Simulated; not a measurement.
Ac:

```
Ac
1.0
     0.00000    2.65550    2.65550
     2.65550    0.00000    2.65550
     2.65550    2.65550    0.00000
Ac
1
Direct
  0.00000 0.00000 0.00000
```

Base run:

- Program: an electronic-structure code
- Functional: PBE
- Potentials or basis: built-in PAW earlier set
- Cutoff: 590 eV (not typed: the program's choice for these potentials)
- k mesh: 9 × 9 × 9
- Occupations: fermi-dirac, width 0.05 eV
- Spin: no spin polarisation
- Hubbard terms: Ac f U = 4 eV

Its results: band gap on the k mesh none (metal or under the smearing width); pressure 10.4 GPa.

Task: After a change of settings the same cell gave: band gap on the k mesh none (metal or under the smearing width); pressure 13.5 GPa. Which change was it?
A. hubbard terms from Ac f U = 4 eV to Ac f U = 5 eV
B. hubbard terms from Ac f U = 4 eV to Ac f U = 8 eV
C. functional from PBE to RPBE; hubbard terms from Ac f U = 4 eV to none; hubbard projectors from ortho-atomic (the default) to none
D. functional from PBE to revPBE; hubbard terms from Ac f U = 4 eV to none; hubbard projectors from ortho-atomic (the default) to none

Result: B.

Caveats: the magnetic or orbital state may not be the lowest; spin-orbit coupling is left out, which moves the levels of the heavy elements; U without spin polarisation on a metal has little footing; the U is typed as a test and isn't derived for this compound.

Cost: 12 timed runs behind this took 0.91 to 2.2 s of wall time each (median 1.3 s), on 2 threads of AMD EPYC 9R45 (Zen 5). Among them: RPBE band structure, 1 s; revPBE band structure, 1 s. The times give a sense of scale, and aren't a controlled comparison. The hosts were shared, and the program was a development build.
